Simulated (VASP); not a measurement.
# CeH2 (Fm-3m) in VASP: a series of runs, part 4 of 9

VASP 6.6.1.

### 31 Equation of state, PBE, collinear spin, ferromagnetic start, 14.99 Å³/atom

INCAR

```
PREC = Accurate
ENCUT = 250
EDIFF = 1E-6
ISMEAR = 0
SIGMA = 0.05
LREAL = False
LASPH = True
NELM = 100
ALGO = Normal
ISIF = 2
LWAVE = False
LCHARG = False
ISPIN = 2
MAGMOM = 1 0 0
LORBIT = 11
LMAXMIX = 6
GGA = PE
ADDGRID = False
```

KPOINTS

```
regular mesh
0
Gamma
  5 5 5
```

POSCAR

```
CeH2
1.0
    0.0000000000      2.8226750672      2.8226750672
    2.8226750672      0.0000000000      2.8226750672
    2.8226750672      2.8226750672      0.0000000000
Ce H
1 2
Direct
    0.0000000000      0.0000000000      0.0000000000
    0.7500000000      0.7500000000      0.7500000000
    0.2500000000      0.2500000000      0.2500000000
```

Started as:

```sh
cat potpaw_PBE.64/Ce/POTCAR potpaw_PBE.64/H/POTCAR > POTCAR
mpirun -np 1 vasp_std > vasp.out
```

Run time: 11 s. Hardware: 1 thread of Intel Xeon 6975P-C (Granite Rapids), shared host; peak memory 0.15 GiB.

The run converged, but a check on its numbers failed (symmetry, net force, bounds or a known fault of this set-up), so they aren't taken as properties of the crystal.

Caveat: the k mesh is coarse (spacing up to 0.39 Å⁻¹), so the values aren't converged; the cutoff lies under the usual one of these potentials, so the numbers hold a large basis-set error; the magnetic or orbital state may not be the lowest; spin-orbit coupling is left out, which moves the levels of the heavy elements; without U or exact exchange the f levels are misplaced, which can close gaps and shift moments and volumes.

### 32 Equation of state, PBE, collinear spin, ferromagnetic start, 14.12 Å³/atom

INCAR, as its differences from that of step 31:

```diff
@@ -1,3 +1,3 @@
 PREC = Accurate
-ENCUT = 250
+ENCUT = 700
 EDIFF = 1E-6
```

KPOINTS

```
regular mesh
0
Gamma
  3 3 3
```

POSCAR

```
CeH2
1.0
    0.0000000000      2.7667657464      2.7667657464
    2.7667657464      0.0000000000      2.7667657464
    2.7667657464      2.7667657464      0.0000000000
Ce H
1 2
Direct
    0.0000000000      0.0000000000      0.0000000000
    0.7500000000      0.7500000000      0.7500000000
    0.2500000000      0.2500000000      0.2500000000
```

Started as:

```sh
cat potpaw_PBE.64/Ce/POTCAR potpaw_PBE.64/H/POTCAR > POTCAR
mpirun -np 1 vasp_std > vasp.out
```

Run time: 15 s. Hardware: 1 thread of Intel Xeon 6975P-C (Granite Rapids), shared host; peak memory 0.25 GiB.

These settings aren't checked as converged: the numbers below hold their error.

Results:

```yaml
Free_energy: -14.2199 eV
Pressure: -2.3 GPa
Band_gap_on_the_k_mesh: none (metal or under the smearing width)
Net_moment: 0.67 μB per cell
Site_moments: Ce +0.66; H -0.00 μB
Valence_electrons_inside_the_program's_atomic_spheres: Ce 9.52; H 0.55
```

Caveat: the k mesh is coarse (spacing up to 0.66 Å⁻¹), so the values aren't converged; the magnetic or orbital state may not be the lowest; spin-orbit coupling is left out, which moves the levels of the heavy elements; without U or exact exchange the f levels are misplaced, which can close gaps and shift moments and volumes.

### 33 Equation of state, PBE, collinear spin, ferromagnetic start, 14.99 Å³/atom

INCAR is that of step 32.

KPOINTS is that of step 32.

POSCAR

```
CeH2
1.0
    0.0000000000      2.8226750672      2.8226750672
    2.8226750672      0.0000000000      2.8226750672
    2.8226750672      2.8226750672      0.0000000000
Ce H
1 2
Direct
    0.0000000000      0.0000000000      0.0000000000
    0.7500000000      0.7500000000      0.7500000000
    0.2500000000      0.2500000000      0.2500000000
```

Potentials or basis: VASP PAW PBE potentials, release 64 (Ce, H).

Started as:

```sh
cat potpaw_PBE.64/Ce/POTCAR potpaw_PBE.64/H/POTCAR > POTCAR
mpirun -np 1 vasp_std > vasp.out
```

Wall time 14 s (1 thread of Intel Xeon 6975P-C (Granite Rapids), shared host); peak memory 0.25 GiB.

These settings aren't checked as converged: the numbers below hold their error.

Results:

```
Free energy                                           : -14.1563 eV
Pressure                                              : -5.4 GPa
Band gap on the k mesh                                : none (metal or under the smearing width)
Net moment                                            : 0.67 μB per cell
Site moments                                          : Ce +0.67; H -0.00 μB
Valence electrons inside the program's atomic spheres : Ce 9.48; H 0.54
```

Caveat: the k mesh is coarse (spacing up to 0.64 Å⁻¹), so the values aren't converged; the magnetic or orbital state may not be the lowest; spin-orbit coupling is left out, which moves the levels of the heavy elements; without U or exact exchange the f levels are misplaced, which can close gaps and shift moments and volumes.

### 34 Equation of state, PBE, collinear spin, ferromagnetic start, 14.12 Å³/atom

INCAR, as its differences from that of step 33:

```diff
@@ -1,3 +1,3 @@
 PREC = Accurate
-ENCUT = 700
+ENCUT = 400
 EDIFF = 1E-6
```

KPOINTS

```
regular mesh
0
Gamma
  4 4 4
```

POSCAR

```
CeH2
1.0
    0.0000000000      2.7667657464      2.7667657464
    2.7667657464      0.0000000000      2.7667657464
    2.7667657464      2.7667657464      0.0000000000
Ce H
1 2
Direct
    0.0000000000      0.0000000000      0.0000000000
    0.7500000000      0.7500000000      0.7500000000
    0.2500000000      0.2500000000      0.2500000000
```

Started as:

```sh
cat potpaw_PBE.64/Ce/POTCAR potpaw_PBE.64/H/POTCAR > POTCAR
mpirun -np 1 vasp_std > vasp.out
```

Run time: 11 s. Hardware: 1 thread of Intel Xeon 6975P-C (Granite Rapids), shared host; peak memory 0.18 GiB.

These settings aren't checked as converged: the numbers below hold their error.

What came out:

```yaml
Free_energy: -14.2245 eV
Pressure: -2.6 GPa
Band_gap_on_the_k_mesh: none (metal or under the smearing width)
Net_moment: 0.97 μB per cell
Site_moments: Ce +0.84; H -0.01 μB
Valence_electrons_inside_the_program's_atomic_spheres: Ce 9.53; H 0.55
```

Caveat: the k mesh is coarse (spacing up to 0.49 Å⁻¹), so the values aren't converged; the magnetic or orbital state may not be the lowest; spin-orbit coupling is left out, which moves the levels of the heavy elements; without U or exact exchange the f levels are misplaced, which can close gaps and shift moments and volumes.

### 35 Equation of state, PBE, collinear spin, ferromagnetic start, 14.99 Å³/atom

INCAR is that of step 34.

KPOINTS is that of step 34.

POSCAR

```
CeH2
1.0
    0.0000000000      2.8226750672      2.8226750672
    2.8226750672      0.0000000000      2.8226750672
    2.8226750672      2.8226750672      0.0000000000
Ce H
1 2
Direct
    0.0000000000      0.0000000000      0.0000000000
    0.7500000000      0.7500000000      0.7500000000
    0.2500000000      0.2500000000      0.2500000000
```

Started as:

```sh
cat potpaw_PBE.64/Ce/POTCAR potpaw_PBE.64/H/POTCAR > POTCAR
mpirun -np 1 vasp_std > vasp.out
```

Run time: 11 s. Hardware: 1 thread of Intel Xeon 6975P-C (Granite Rapids), shared host; peak memory 0.17 GiB.

These settings aren't checked as converged: the numbers below hold their error.

Results:

- Free energy: -14.1661 eV
- Pressure: -5.7 GPa
- Band gap on the k mesh: none (metal or under the smearing width)
- Net moment: 0.97 μB per cell
- Site moments: Ce +0.86; H -0.01 μB
- Valence electrons inside the program's atomic spheres: Ce 9.49; H 0.54

Caveat: the k mesh is coarse (spacing up to 0.48 Å⁻¹), so the values aren't converged; the magnetic or orbital state may not be the lowest; spin-orbit coupling is left out, which moves the levels of the heavy elements; without U or exact exchange the f levels are misplaced, which can close gaps and shift moments and volumes.

### 36 Equation of state, PBE, collinear spin, ferromagnetic start, 14.12 Å³/atom

INCAR, as its differences from that of step 35:

```diff
@@ -1,3 +1,3 @@
 PREC = Accurate
-ENCUT = 400
+ENCUT = 450
 EDIFF = 1E-6
```

KPOINTS is that of step 35.

POSCAR

```
CeH2
1.0
    0.0000000000      2.7667657464      2.7667657464
    2.7667657464      0.0000000000      2.7667657464
    2.7667657464      2.7667657464      0.0000000000
Ce H
1 2
Direct
    0.0000000000      0.0000000000      0.0000000000
    0.7500000000      0.7500000000      0.7500000000
    0.2500000000      0.2500000000      0.2500000000
```

Potentials or basis: VASP PAW PBE potentials, release 64 (Ce, H).

Started as:

```sh
cat potpaw_PBE.64/Ce/POTCAR potpaw_PBE.64/H/POTCAR > POTCAR
mpirun -np 1 vasp_std > vasp.out
```

Wall time 10 s (1 thread of Intel Xeon 6975P-C (Granite Rapids), shared host); peak memory 0.18 GiB.

The run converged, but some of its settings lie outside the range that counts as converged, so its numbers aren't taken as properties of the crystal.

What came out:

* Free energy: -14.2253 eV
* Pressure: -2.4 GPa
* Band gap on the k mesh: none (metal or under the smearing width)
* Net moment: 0.97 μB per cell
* Site moments: Ce +0.84; H -0.01 μB
* Valence electrons inside the program's atomic spheres: Ce 9.54; H 0.55

Caveat: the k mesh is coarse (spacing up to 0.49 Å⁻¹), so the values aren't converged; the magnetic or orbital state may not be the lowest; spin-orbit coupling is left out, which moves the levels of the heavy elements; without U or exact exchange the f levels are misplaced, which can close gaps and shift moments and volumes.

### 37 Equation of state, PBE, collinear spin, ferromagnetic start, 14.99 Å³/atom

INCAR is that of step 36.

KPOINTS is that of step 36.

POSCAR

```
CeH2
1.0
    0.0000000000      2.8226750672      2.8226750672
    2.8226750672      0.0000000000      2.8226750672
    2.8226750672      2.8226750672      0.0000000000
Ce H
1 2
Direct
    0.0000000000      0.0000000000      0.0000000000
    0.7500000000      0.7500000000      0.7500000000
    0.2500000000      0.2500000000      0.2500000000
```

Started as:

```sh
cat potpaw_PBE.64/Ce/POTCAR potpaw_PBE.64/H/POTCAR > POTCAR
mpirun -np 1 vasp_std > vasp.out
```

Run time: 9.4 s. Hardware: 1 thread of Intel Xeon 6975P-C (Granite Rapids), shared host; peak memory 0.17 GiB.

The run converged, but some of its settings lie outside the range that counts as converged, so its numbers aren't taken as properties of the crystal.

What came out:

```yaml
Free_energy: -14.1669 eV
Pressure: -5.5 GPa
Band_gap_on_the_k_mesh: none (metal or under the smearing width)
Net_moment: 0.97 μB per cell
Site_moments: Ce +0.86; H -0.01 μB
Valence_electrons_inside_the_program's_atomic_spheres: Ce 9.50; H 0.54
```

Caveat: the k mesh is coarse (spacing up to 0.48 Å⁻¹), so the values aren't converged; the magnetic or orbital state may not be the lowest; spin-orbit coupling is left out, which moves the levels of the heavy elements; without U or exact exchange the f levels are misplaced, which can close gaps and shift moments and volumes.

### 38 Equation of state, PBE, collinear spin, ferromagnetic start, 14.12 Å³/atom

INCAR, as its differences from that of step 37:

```diff
@@ -4,3 +4,3 @@
 ISMEAR = 0
-SIGMA = 0.05
+SIGMA = 0.5
 LREAL = False
```

KPOINTS is that of step 37.

POSCAR

```
CeH2
1.0
    0.0000000000      2.7667657464      2.7667657464
    2.7667657464      0.0000000000      2.7667657464
    2.7667657464      2.7667657464      0.0000000000
Ce H
1 2
Direct
    0.0000000000      0.0000000000      0.0000000000
    0.7500000000      0.7500000000      0.7500000000
    0.2500000000      0.2500000000      0.2500000000
```

Started as:

```sh
cat potpaw_PBE.64/Ce/POTCAR potpaw_PBE.64/H/POTCAR > POTCAR
mpirun -np 1 vasp_std > vasp.out
```

It took 11 s on 1 thread of Intel Xeon 6975P-C (Granite Rapids), shared host; peak memory 0.18 GiB.

The run converged, but some of its settings lie outside the range that counts as converged, so its numbers aren't taken as properties of the crystal.

Results:

```
Free energy                                           : -14.5798 eV
Pressure                                              : -1.4 GPa
Band gap on the k mesh                                : none (metal or under the smearing width)
Net moment                                            : 0.85 μB per cell
Site moments                                          : Ce +0.77; H -0.00 μB
Valence electrons inside the program's atomic spheres : Ce 9.55; H 0.55
```

Caveat: the k mesh is coarse (spacing up to 0.49 Å⁻¹), so the values aren't converged; the magnetic or orbital state may not be the lowest; spin-orbit coupling is left out, which moves the levels of the heavy elements; without U or exact exchange the f levels are misplaced, which can close gaps and shift moments and volumes.

### 39 Equation of state, PBE, collinear spin, ferromagnetic start, 14.99 Å³/atom

INCAR is that of step 38.

KPOINTS is that of step 38.

POSCAR

```
CeH2
1.0
    0.0000000000      2.8226750672      2.8226750672
    2.8226750672      0.0000000000      2.8226750672
    2.8226750672      2.8226750672      0.0000000000
Ce H
1 2
Direct
    0.0000000000      0.0000000000      0.0000000000
    0.7500000000      0.7500000000      0.7500000000
    0.2500000000      0.2500000000      0.2500000000
```

Potentials or basis: VASP PAW PBE potentials, release 64 (Ce, H).

Started as:

```sh
cat potpaw_PBE.64/Ce/POTCAR potpaw_PBE.64/H/POTCAR > POTCAR
mpirun -np 1 vasp_std > vasp.out
```

Run time: 15 s. Hardware: 1 thread of Intel Xeon 6975P-C (Granite Rapids), shared host; peak memory 0.18 GiB.

These settings aren't checked as converged: the numbers below hold their error.

What came out:

```
Free energy                                           : -14.5405 eV
Pressure                                              : -4.3 GPa
Band gap on the k mesh                                : none (metal or under the smearing width)
Net moment                                            : 0.95 μB per cell
Site moments                                          : Ce +0.85; H -0.00 μB
Valence electrons inside the program's atomic spheres : Ce 9.52; H 0.54
```

Caveat: the k mesh is coarse (spacing up to 0.48 Å⁻¹), so the values aren't converged; the magnetic or orbital state may not be the lowest; spin-orbit coupling is left out, which moves the levels of the heavy elements; without U or exact exchange the f levels are misplaced, which can close gaps and shift moments and volumes.

### 40 Equation of state, PBE, collinear spin, ferromagnetic start, 14.12 Å³/atom

INCAR, as its differences from that of step 39:

```diff
@@ -4,3 +4,3 @@
 ISMEAR = 0
-SIGMA = 0.5
+SIGMA = 0.2
 LREAL = False
```

KPOINTS is that of step 39.

POSCAR

```
CeH2
1.0
    0.0000000000      2.7667657464      2.7667657464
    2.7667657464      0.0000000000      2.7667657464
    2.7667657464      2.7667657464      0.0000000000
Ce H
1 2
Direct
    0.0000000000      0.0000000000      0.0000000000
    0.7500000000      0.7500000000      0.7500000000
    0.2500000000      0.2500000000      0.2500000000
```

Started as:

```sh
cat potpaw_PBE.64/Ce/POTCAR potpaw_PBE.64/H/POTCAR > POTCAR
mpirun -np 1 vasp_std > vasp.out
```

Wall time 11 s (1 thread of Intel Xeon 6975P-C (Granite Rapids), shared host); peak memory 0.18 GiB.

The run converged, but some of its settings lie outside the range that counts as converged, so its numbers aren't taken as properties of the crystal.

Results:

```
Free energy                                           : -14.3104 eV
Pressure                                              : -2.4 GPa
Band gap on the k mesh                                : none (metal or under the smearing width)
Net moment                                            : 0.88 μB per cell
Site moments                                          : Ce +0.79; H -0.00 μB
Valence electrons inside the program's atomic spheres : Ce 9.54; H 0.55
```

Caveat: the k mesh is coarse (spacing up to 0.49 Å⁻¹), so the values aren't converged; the magnetic or orbital state may not be the lowest; spin-orbit coupling is left out, which moves the levels of the heavy elements; without U or exact exchange the f levels are misplaced, which can close gaps and shift moments and volumes.

### 41 Equation of state, PBE, collinear spin, ferromagnetic start, 14.99 Å³/atom

INCAR is that of step 40.

KPOINTS is that of step 40.

POSCAR

```
CeH2
1.0
    0.0000000000      2.8226750672      2.8226750672
    2.8226750672      0.0000000000      2.8226750672
    2.8226750672      2.8226750672      0.0000000000
Ce H
1 2
Direct
    0.0000000000      0.0000000000      0.0000000000
    0.7500000000      0.7500000000      0.7500000000
    0.2500000000      0.2500000000      0.2500000000
```

Started as:

```sh
cat potpaw_PBE.64/Ce/POTCAR potpaw_PBE.64/H/POTCAR > POTCAR
mpirun -np 1 vasp_std > vasp.out
```

It took 13 s on 1 thread of Intel Xeon 6975P-C (Granite Rapids), shared host; peak memory 0.17 GiB.

The run converged, but some of its settings lie outside the range that counts as converged, so its numbers aren't taken as properties of the crystal.

Results:

```yaml
Free_energy: -14.2549 eV
Pressure: -5.3 GPa
Band_gap_on_the_k_mesh: none (metal or under the smearing width)
Net_moment: 0.94 μB per cell
Site_moments: Ce +0.85; H -0.00 μB
Valence_electrons_inside_the_program's_atomic_spheres: Ce 9.50; H 0.54
```

Caveat: the k mesh is coarse (spacing up to 0.48 Å⁻¹), so the values aren't converged; the magnetic or orbital state may not be the lowest; spin-orbit coupling is left out, which moves the levels of the heavy elements; without U or exact exchange the f levels are misplaced, which can close gaps and shift moments and volumes.

### 42 Equation of state, PBE, collinear spin, ferromagnetic start, 14.12 Å³/atom

INCAR, as its differences from that of step 41:

```diff
@@ -4,3 +4,3 @@
 ISMEAR = 0
-SIGMA = 0.2
+SIGMA = 0.01
 LREAL = False
```

KPOINTS is that of step 41.

POSCAR

```
CeH2
1.0
    0.0000000000      2.7667657464      2.7667657464
    2.7667657464      0.0000000000      2.7667657464
    2.7667657464      2.7667657464      0.0000000000
Ce H
1 2
Direct
    0.0000000000      0.0000000000      0.0000000000
    0.7500000000      0.7500000000      0.7500000000
    0.2500000000      0.2500000000      0.2500000000
```

Potentials or basis: VASP PAW PBE potentials, release 64 (Ce, H).

Started as:

```sh
cat potpaw_PBE.64/Ce/POTCAR potpaw_PBE.64/H/POTCAR > POTCAR
mpirun -np 1 vasp_std > vasp.out
```

It took 10 s on 1 thread of Intel Xeon 6975P-C (Granite Rapids), shared host; peak memory 0.18 GiB.

These settings aren't checked as converged: the numbers below hold their error.

What came out:

```
Free energy                                           : -14.2136 eV
Pressure                                              : -2.4 GPa
Band gap on the k mesh                                : none (metal or under the smearing width)
Net moment                                            : 0.97 μB per cell
Site moments                                          : Ce +0.84; H -0.01 μB
Valence electrons inside the program's atomic spheres : Ce 9.53; H 0.55
```

Caveat: the k mesh is coarse (spacing up to 0.49 Å⁻¹), so the values aren't converged; the magnetic or orbital state may not be the lowest; spin-orbit coupling is left out, which moves the levels of the heavy elements; without U or exact exchange the f levels are misplaced, which can close gaps and shift moments and volumes.

(Continued in part 5 of 9.)
